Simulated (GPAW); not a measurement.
SrAl4 (Strontium Aluminide):

```
Sr Al
1.0
    -2.22120    2.22120    5.54180
     2.22120   -2.22120    5.54180
     2.22120    2.22120   -5.54180
Sr Al
1 4
Direct
  0.00000 0.00000 0.00000
  0.60428 0.60428 0.00000
  0.39572 0.39572 0.00000
  0.25000 0.75000 0.50000
  0.75000 0.25000 0.50000
```

```yaml
Program: GPAW 26.7.0
Task: relaxation of cell and atoms
Functional: BP86
Potentials_or_basis: PAW data sets generated in the run's folder for this functional
Cutoff: 600 eV
Basis: pw
k_mesh: 5 × 5 × 5
Occupations: fermi-dirac, width 0.05 eV
Spin: no spin polarisation
```

At the start: pressure 2.4 GPa; volume 21.87 Å³/atom.

Question: Where does the relaxation end?

Answer: Over 10 steps the energy falls by 69.0 meV/atom and the volume is 22.64 Å³/atom (+3.5 %); space group I4/mmm (No. 139, to 0.05 Å).

Step by step:
```tsv
step	energy change (eV)	largest force (eV/Å)	pressure (GPa)	volume (Å³)
1	0.0000	2.6506	2.40	109.37
2	-0.1722	1.7059	1.88	109.67
3	-0.3216	0.4091	1.34	110.36
4	-0.3354	0.0761	1.19	110.76
5	-0.3377	0.0411	1.05	111.08
6	-0.3393	0.0903	0.89	111.44
7	-0.3420	0.1205	0.50	112.25
8	-0.3440	0.0866	0.14	112.97
9	-0.3448	0.0278	-0.02	113.25
10	-0.3450	0.0018	-0.01	113.22
```

Final structure:
```xyz
5
Lattice="-2.2400 2.2400 5.6411 2.2400 -2.2400 5.6411 2.2400 2.2400 -5.6411" Properties=species:S:1:pos:R:3 pbc="T T T"
Sr    0.0000    0.0000    0.0000
Al    0.0000    0.0000    6.9598
Al    0.0000    0.0000    4.3225
Al    2.2400    0.0000    2.8206
Al    0.0000    2.2400    2.8206
```

Caveat: the k mesh is coarse (spacing up to 0.40 Å⁻¹), so the values aren't converged; the real-space grid changes only in steps as the cell moves.

Timing: the BP86 cell relaxation behind this (5 atoms in its input) needed 8.8 min (wall time) on one thread of Arm Neoverse V1. The host was shared with other jobs.
